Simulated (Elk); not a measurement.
## Momentum density of CuPt (R-3m)

```
Cu Pt
1.0
     1.36230    0.78652    4.24445
    -1.36230    0.78652    4.24445
     0.00000   -1.57305    4.24445
Cu Pt
1 1
Cartesian
  0.0000 0.0000 0.0000
  0.0000 0.0000 6.3667
```

The conventional cell has a = 2.725 Å, b = 2.725 Å, c = 12.733 Å, α = 90.00°, β = 90.00°, γ = 120.00°. Around Cu (atom 1) lie 6 Pt at 2.64 Å and 6 Cu at 2.72 Å. Pt (atom 2) has 6 Cu at 2.64 Å and 6 Pt at 2.72 Å as nearest neighbours.

Computed, not measured; unless marked otherwise by PBEsol, all-electron APW+lo in Elk 11.2.3 with local patches, scalar-relativistic. k mesh 12×12×12, Fermi-Dirac smearing of 0.054 eV, RKmax 7.5. Cell and positions are as listed in the database, not relaxed. The structure is one entry of a database and needn't be the stable phase.

The momentum density of the 47 electrons in bands (cores left out) is summed up to 8 bohr⁻¹ and integrated over planes: J(p) = ∬ ρ(p) d²p⊥, in electrons a cell per bohr⁻¹, impulse approximation, no correlation correction.

(1) What are the directional profiles (Cartesian directions)?

(2) How many electrons have |p| along the first direction under 4 bohr⁻¹?

Results:

(1) 

| p (bohr⁻¹) | J[x] | J[y] | J[z] |
| --- | --- | --- | --- |
| 0.00 | 9.886 | 9.907 | 9.722 |
| 0.25 | 9.683 | 9.680 | 9.645 |
| 0.50 | 8.915 | 8.948 | 8.916 |
| 0.75 | 7.900 | 7.962 | 7.985 |
| 1.00 | 7.113 | 7.083 | 7.054 |
| 1.25 | 6.251 | 6.094 | 6.124 |
| 1.50 | 5.162 | 5.146 | 5.112 |
| 1.75 | 4.066 | 4.169 | 4.308 |
| 2.00 | 3.339 | 3.429 | 3.460 |
| 2.25 | 2.881 | 2.856 | 2.856 |
| 2.50 | 2.430 | 2.372 | 2.366 |
| 2.75 | 2.017 | 1.984 | 1.978 |
| 3.00 | 1.644 | 1.674 | 1.671 |
| 3.25 | 1.409 | 1.428 | 1.428 |
| 3.50 | 1.250 | 1.244 | 1.244 |
| 3.75 | 1.109 | 1.099 | 1.097 |
| 4.00 | 0.977 | 0.976 | 0.974 |

(2) Twice the area under J[x] is 35.30 (the cutoff trims the planes, and the coarse grid in p adds an error of a per cent or so) of 47; the rest lies at higher momentum, in the tails that orthogonality to the cores and any tightly bound shells give, or beyond the cutoff.

Limits of these numbers: no spin-orbit coupling on heavy atoms; this read-out of Elk was held against a second program or published values on a few crystals only; momentum cutoff trims the tails of tight shells; anisotropy of a metal carries mesh noise.

Timing: the Elk run behind this (2 atoms in its input, one SCF iteration) took 4.2 min (wall time) on one thread of Arm Neoverse V1. The command was `OMP_NUM_THREADS=1 elk`. The host was shared with other jobs, which can slow a run.
